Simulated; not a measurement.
# RbAu (Pm-3m): a series of runs, part 2 of 2

Earlier steps stand in the parts before.

### Step 4. Single point, PBE0

Input file input.yaml:

```yaml
crystal:
  lattice:
    - [4.098, 0.0, 0.0]
    - [0.0, 4.098, 0.0]
    - [0.0, 0.0, 4.098]
  atoms:
    - { symbol: Au, position: [0.0, 0.0, 0.0] }
    - { symbol: Rb, position: [0.5, 0.5, 0.5] }
kpoints:
  mp_grid: { grid: [6, 6, 6] }
scf:
  occupations: { method: fermi_dirac, width: 0.05 }
hamiltonian:
  xc: pbe0
  pseudopotentials: { kind: all_electron, datasets: crystal }
output:
  forces: true
  stress: true
```

Potentials or basis: all-electron PAW datasets made for the crystal.

Command:

```bash
dft run input.yaml --threads 1 --pin off --max-ram 3072MiB --backend cpu --events-out ev --progress --plain --runs-dir out
```

Standard output:

```text
Warning: RAYON_NUM_THREADS=1 ignored (pool sized by the plan → 1); use --threads N
hamiltonian.pseudopotentials.datasets: crystal makes datasets for this crystal and solves the spheres of its atoms anew in each pass: cutoff 270.0 eV, the density's 1080.0 eV;, for an error of 0.50 meV an atom under PBE, 1.0 meV for the cell; an energy difference from a run of another recipe may be off by several times the error for the cell, under r2SCAN by more, where some 0.1 meV an atom stays at smaller errors; Rb in spheres of 1.376 Å, 9 of its electrons in bands; Au in spheres of 1.376 Å, 19 of its electrons in bands
Engine: dft, x86_64-unknown-linux-gnu
Pseudopotentials: kind: all_electron
Pseudopotential: Au, paw, valence charge 19, recommended cutoff 270 eV (normal), crystal/all_electron/pbe/scalar/gaussian/Au, Koelling and Harmon's equation, gaussian nucleus
Pseudopotential: Rb, paw, valence charge 9, recommended cutoff 270 eV (normal), crystal/all_electron/pbe/scalar/gaussian/Rb, Koelling and Harmon's equation, gaussian nucleus
Functional definition: PBE0
  parameter a = 0.25
  parameter kappa = 0.804
  parameter beta = 0.06672455060314922
  exchange = (1 - a)*pbe_x(kappa = kappa, mu = beta*pi^2/3) + a*exact_x
  correlation = pbe_c(beta = beta)
Crystal: 2 atoms, lattice volume = 68.820 Å³
Basis set: ecut = 270 eV, 739 PW (Γ), exchange–correlation on 48×48×48 points (8 copies of the dense FFT grid, shifted against one another)
Bands: 18, of which v1, the nominal top of the filled ones, is band 14 counted from 1 (13 counted from 0)
Symmetry: 48 space group operations
Space group: Pm-3m (ITA 221), of the structure as read, at distance tolerance 4.1e-5 Å
k-points: 20 of 216
Non-local potential: Au, projectors of the file, l = 0: 3, l = 1: 2, l = 2: 2
Non-local potential: Rb, projectors of the file, l = 0: 2, l = 1: 2, l = 2: 2
PAW form: soft (Blöchl's): semilocal exchange-correlation on the pseudo side does not see the compensation charge
PAW one-centre angular grid: Au, 590 points (default); XC on its mesh's 1815 points in the sphere
PAW one-centre angular grid: Rb, 110 points (default); XC on its mesh's 1897 points in the sphere
Initial density: superposition of atomic densities (neutral atoms: chi_scale 0, normalization atom)
Initial wavefunctions: pseudopotential atomic-orbital guess
Functional: x = 0.75 pbe(κ = 0.804, μ = 0.2195149727645171) + 0.25 exact, c = pbe(β = 0.06672455060314922)
iter 1 solved again at ethr=1.72e-3 eV; its pass at ethr=1.00e-1 eV (dr2=4.81e-1 eV) is discarded
[... 12 lines left out ...]
SCF iter  11: F=—  HF=-598326.118521 eV  |F-HF|=—  |Δ(HF+E_count)|=   7.88e-6  Δρ=8.43e-6  dr2=9.06e-8  ethr=2.65e-9  ⟨swp⟩=3.0  Hψ=774  notcnv=0
SCF iter  12: F=-598326.118520 eV  HF=-598326.118520 eV  |F-HF|=4.77e-9  |Δ(HF+E_count)|=   1.34e-6  Δρ=1.86e-6  dr2=5.20e-9  ethr=3.24e-10  ⟨swp⟩=3.0  Hψ=743  notcnv=0
SCF 1 converged in 12 iterations: F = -598326.118522 eV  dr2 = 5.20e-9
  Residual-converged pass: ⟨swp⟩=3.0  Hψ=717  notcnv=0  max |occ|·‖R‖ = 5.2e-6 eV (tolerance 5.3e-6 eV)  dr2=6.85e-9  dr2_onsite=1.71e-9  max |Δocc| = 5.6e-7
hybrid outer 1: dexx = +3.043e-11 eV
hybrid SCF converged: 1 outer / 12 inner (+0 warm-up), last move |dexx| = 3.04e-11 eV
Stability not checked: this state was not tested for a lower state beside it, because the functional holds exact exchange (a hybrid, or Hartree-Fock), whose exchange loop this test does not read (fock_operator; see scf.lower_state_search)
Free energy (F): -598326.118522 eV
Harris-Foulkes:  -598326.118522 eV  (|F-HF|=4.77e-9)
Internal energy: -598326.118519 eV  (E = F + TS)
E sigma→0 (E₀):  -598326.118521 eV
Entropy (-TS):   -0.000003 eV (-0.001 meV/atom)
Past the cutoff: the bands carry plane waves up to 1.75 times it, of which those up to 1.5 times it add -0.000565 eV an atom, each by itself; the spheres take 0.000636 eV an atom off the energy for waves past 1.75 times it
Past the cutoffs: a stress includes -0.0000 GPa for waves and charges beyond them, in addition to the slope of what the spheres take
In the spheres:  the bands' charges fall short by 6.7e-5 e at most (sound up to 1e-3)
Fermi energy:    9.421943 eV
--- Per-component energies (eV) ---
  E_band       = -501.459464
  E_kinetic    = 362.789427
  E_local      = -3075.215809  (includes V_loc(G=0)·N_el)
  E_nonlocal   = 294.117963
  E_hartree    = 1462.884147
  E_xc         = -122.230909
  E_vxc        = -157.832197  (∫ρ·V_xc dr)
  E_exx        = -102.249483  (= α·E_x^exact, valence–valence)
  E_paw        = -601140.653871  (= ΣΔE_a)
  E_vpaw       = -7326.194684  (= ΣTr[D̂ρ^β])
  E_ewald      = -2685.171234
  E_smearing   = -0.000003  (= −TS)
  E_closure    = 6679.611250  (closes the sum)
  Σ components = -598326.118522   (vs F -598326.118522, Δ=0.00e0)
  The terms above E_closure are by the made datasets' own strengths, without shells solved beside the bands.
--- Forces (eV/Å), atoms counted from 1 ---
  atom   1  Au    -0.00000000     0.00000000     0.00000000
  atom   2  Rb    -0.00000000    -0.00000000    -0.00000000
  max |Σ_I F_I| component: 2.62e-18 eV/Å
--- Stress (GPa, compression-positive) ---
        1.008341       0.000000       0.000000
        0.000000       1.008341       0.000000
       -0.000000      -0.000000       1.008341
  P = ⅓ Tr σ = 1.0083 GPa (10.083 kbar)
--- Band table (eV; the first three rows and the last of 20) ---
  k-point 0: bands = ["-99.9053", "-50.0881", "-50.0881", "-50.0881", "-20.8514", "-3.6291", "-3.6291", "-3.6291", "4.3088", "4.6289", "4.6289", "5.1615", "5.1615", "5.1615", "14.6620", "14.6620"]
  k-point 1: bands = ["-99.9053", "-50.0881", "-50.0881", "-50.0881", "-20.8452", "-3.7526", "-3.6228", "-3.6228", "4.6380", "4.6523", "4.8057", "5.1439", "5.1439", "5.1704", "13.6205", "14.6535"]
  k-point 2: bands = ["-99.9053", "-50.0883", "-50.0881", "-50.0881", "-20.8328", "-3.9848", "-3.6099", "-3.6099", "4.7000", "4.8769", "5.1101", "5.1101", "5.1882", "5.8716", "11.3392", "14.6344"]
  k-point 19: bands = ["-99.9053", "-50.0886", "-50.0886", "-50.0886", "-20.7823", "-3.9332", "-3.9332", "-3.9332", "4.9805", "4.9805", "4.9805", "5.4441", "5.4441", "9.0184", "11.3950", "11.3950"]
```

It took 6.3 min on 1 thread of Intel Xeon at 2.70GHz, shared host; peak memory 1.1 GiB.

Results:

```yaml
Free_energy: -598326.1185 eV
Pressure: 1.0 GPa
Band_gap_on_the_k_mesh: 0.86 eV, indirect (least direct gap 2.38 eV)
```

Levels at points of the mesh, in eV from the valence-band top:
| k point | band 10 | band 11 | band 12 | band 13 | band 14 | band 15 | band 16 |
| --- | --- | --- | --- | --- | --- | --- | --- |
| (0.00, 0.00, 0.00) | -4.39 | -4.39 | -3.86 | -3.86 | -3.86 | 5.64 | 5.64 |
| (0.00, 0.00, -0.50) | -4.05 | -3.92 | -3.92 | -3.82 | -2.14 | 0.86 | 5.61 |
| (0.00, -0.50, -0.50) | -4.31 | -4.05 | -4.05 | -3.59 | -1.77 | 3.37 | 3.37 |
| (-0.50, -0.50, -0.50) | -4.04 | -4.04 | -3.57 | -3.57 | 0.00 | 2.38 | 2.38 |

Caveat: spin-orbit coupling is left out, which moves the levels of the heavy elements. A k mesh can miss the band edges.

### Step 5. Overview

```tsv
level	cutoff (eV)	gap on the mesh (eV)	pressure (GPa)
PBE	240	0.23	1.0
HSE06	270	0.31	1.1
PBE0	270	0.86	1.0
```

Alike in all rows: task single point; potentials or basis all-electron PAW datasets made for the crystal; no spin polarisation; cell as given; k mesh 6 × 6 × 6; smearing fermi-dirac 0.05 eV.

On the cell as given the gap runs from 0.23 eV (PBE) to 0.86 eV (PBE0).

Caveats: spin-orbit coupling is left out, which moves the levels of the heavy elements.

Compare energies only between runs with the same functional and basis.
